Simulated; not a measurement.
# Settings compared: La$_{3}$In

Launch command:

```bash
dft run input.yaml --threads 1 --pin off --max-ram 2560MiB --backend cpu --events-out ev --progress --plain --runs-dir out
```

Input:

```yaml
crystal:
  lattice:
    - [5.165106, 0.0, 0.0]
    - [0.0, 5.165106, 0.0]
    - [0.0, 0.0, 5.165106]
  atoms:
    - { symbol: La, position: [0.0, 0.5, 0.5] }
    - { symbol: La, position: [0.5, 0.0, 0.5] }
    - { symbol: La, position: [0.5, 0.5, 0.0] }
    - { symbol: In, position: [0.0, 0.0, 0.0] }
  symmetry: { tolerance: 0.0003 }
kpoints:
  mp_grid: { grid: [4, 4, 4], shift: [0, 0, 0] }
magnetization:
  spin_polarized: false
scf:
  occupations: { method: fermi_dirac }
hamiltonian:
  pseudopotentials: { kind: paw }
  xc: pbe
basis:
  ecutwfc: 420
output:
  forces: true
  stress: true
  eigenvalues: true
```

Origin of the cell: a database entry, scaled a little.

The smearing width isn't typed, so it takes its default of 0.1 eV.

Output of this run (shortened):

```
Pseudopotentials: kind: paw
Pseudopotential: La, paw, valence charge 11, recommended cutoff 420 eV (normal), La.paw
Pseudopotential: In, paw, valence charge 13, recommended cutoff 420 eV (normal), In.paw
Functional definition: PBE
  exchange = pbe_x(kappa = kappa, mu = beta*pi^2/3)
  correlation = pbe_c(beta = beta)
Crystal: 4 atoms, lattice volume = 137.796 Å³
Basis set: ecut = 420 eV, 2721 PW (Γ), exchange–correlation on 72×72×72 points (8 copies of the dense FFT grid, shifted against one another)
Bands: 28, of which v1, the nominal top of the filled ones, is band 23 counted from 1 (22 counted from 0)
Symmetry: 48 space group operations
Space group: Pm-3m (ITA 221), of the structure as read, at distance tolerance 1.5e-3 Å
k-points: 10 of 64
[… 4 lines left out …]
Initial density: superposition of atomic densities (neutral atoms: chi_scale 0, normalization atom), corrected by the library's trained network
Functional: x = pbe(κ = 0.804, μ = 0.219515), c = pbe(β = 0.066725)
SCF iter   1: F=—  HF=-24349.381511 eV  Δρ=3.31e-3  dr2=3.54e-2
SCF iter   2: F=—  HF=-24349.375321 eV  Δρ=2.07e-3  dr2=1.43e-2
SCF iter   3: F=—  HF=-24349.373017 eV  Δρ=5.14e-4  dr2=4.62e-4
SCF iter   4: F=—  HF=-24349.372955 eV  Δρ=1.89e-4  dr2=7.23e-5
SCF iter   5: F=—  HF=-24349.373041 eV  Δρ=4.05e-5  dr2=4.12e-6
SCF iter   6: F=-24349.373041 eV  HF=-24349.373041 eV  Δρ=7.01e-6  dr2=3.66e-8
SCF 1 converged in 6 iterations: F = -24349.373041 eV  dr2 = 3.66e-8
SCF converged after 6 iterations
Free energy (F): -24349.373041 eV
Harris-Foulkes:  -24349.373041 eV  (|F-HF|=1.15e-8)
Internal energy: -24349.149203 eV  (E = F + TS)
E sigma→0 (E₀):  -24349.261122 eV
Entropy (-TS):   -0.223838 eV (-55.959 meV/atom)
Fermi energy:    10.718094 eV
--- Per-component energies (eV) ---
  E_band       = -156.885184
  E_kinetic    = 819.626180
  E_local      = -2193.577497  (includes V_loc(G=0)·N_el)
  E_nonlocal   = 650.018561
  E_hartree    = 799.537194
  E_xc         = -632.870946
  E_vxc        = -541.446156  (∫ρ·V_xc dr)
  E_paw        = -20401.614503  (= ΣΔE_a)
  E_vpaw       = -490.581525  (= ΣTr[D̂ρ^β])
  E_aug_tail   = 0.000024  (compensation charges beyond the density's cutoff)
  E_ewald      = -3390.268216
  E_smearing   = -0.223838  (= −TS)
  Σ components = -24349.373041   (vs F -24349.373041, Δ=0.00e0)
--- Forces (eV/Å), atoms counted from 1 ---
  atom   1  La     0.000000    -0.000000    -0.000000
  atom   2  La     0.000000    -0.000000    -0.000000
  atom   3  La    -0.000000     0.000000    -0.000000
  atom   4  In    -0.000000    -0.000000     0.000000
  max |Σ_I F_I| component: 0.0 eV/Å
--- Stress (GPa, compression-positive) ---
       -1.659083       0.000000       0.000000
        0.000000      -1.659083       0.000000
        0.000000       0.000000      -1.659083
  P = ⅓ Tr σ = -1.6591 GPa (-16.591 kbar)
```

The same input was run again with these changes:

1. `scf.occupations.method` fermi_dirac → tetrahedron_uncorrected
2. `scf.n_extra_bands` default → 8; `scf.occupations.method` fermi_dirac → tetrahedron_uncorrected
3. `hamiltonian.pseudopotentials` { kind: paw } → { kind: paw, source: jth }
4. `scf.lower_state_search` default → "off"

| run | end | SCF iterations | P (GPa) | max force component (eV/Å) | moment (μB) | ΔE(σ→0) (meV/atom) |
| --- | --- | --- | --- | --- | --- | --- |
| base | converged | 6 | -1.66 | 0.000 | – | 0 |
| 1 | converged | 6 | -1.65 | 0.000 | – | 16.63 |
| 2 | converged | 6 | -1.65 | 0.000 | – | 16.63 |
| 3 | converged | 8 | -1.57 | 0.000 | – | – |
| 4 | converged | 6 | -1.66 | 0.000 | – | 0.00 |

Energies are compared only where functional, datasets, charge and starting cell are the same.

Caveats of the base run: no spin-orbit coupling, though heavy elements are present; the k mesh is coarse if the cell is a metal.

Run 3: the cutoff lies below the datasets' advice.

Time of the base run: 1.7 s on 1 thread of Intel(R) Xeon(R) 6975P-C (Granite Rapids) (shared host), peak memory 0.44 GiB, from the program's own first density.
